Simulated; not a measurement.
NbRh: one input, then a changed one

The cell comes from COD entry 2310202, which wasn't checked; take it as a given geometry. The listed cell was then made from it by scaling, straining or moving an atom.

First run: DFT, PBE, all-electron LAPW, scalar-relativistic.

Command: `dft run input.yaml --threads 1 --pin off --max-ram 2048MiB --backend cpu --events-out ev --progress --plain --runs-dir out` The run took 120 s on 1 thread of Arm Neoverse V2 (shared host), peak memory 1.1 GiB.

```yaml
crystal:
  lattice:
    - [2.842, -0.02842, 0.0]
    - [-0.02842, 2.842, 0.0]
    - [0.0, 0.0, 3.809]
  atoms:
    - { symbol: Nb, position: [0.0, 0.0, 0.0] }
    - { symbol: Rh, position: [0.5, 0.5, 0.5] }
kpoints:
  mp_grid: { grid: [14, 14, 11] }
scf:
  occupations: { method: fermi_dirac, width: 0.05 }
hamiltonian:
  xc: pbe
  pseudopotentials: { kind: all_electron, lapw: { basis_error: 0.001 } }
output:
  forces: true
  stress: true
  eigenvalues: true
```

Result: converged; pressure 7.65 GPa; no gap on the k mesh; 11 SCF iterations.

The input is then changed:

```diff
@@ -14,4 +14,5 @@
   xc: pbe
   pseudopotentials: { kind: all_electron, lapw: { basis_error: 0.001 } }
+  dispersion: d3bjatm
 output:
   forces: true
```

Q: What does the second run give?

A: It converged; pressure 1.60 GPa; no gap on the k mesh; 11 SCF iterations.
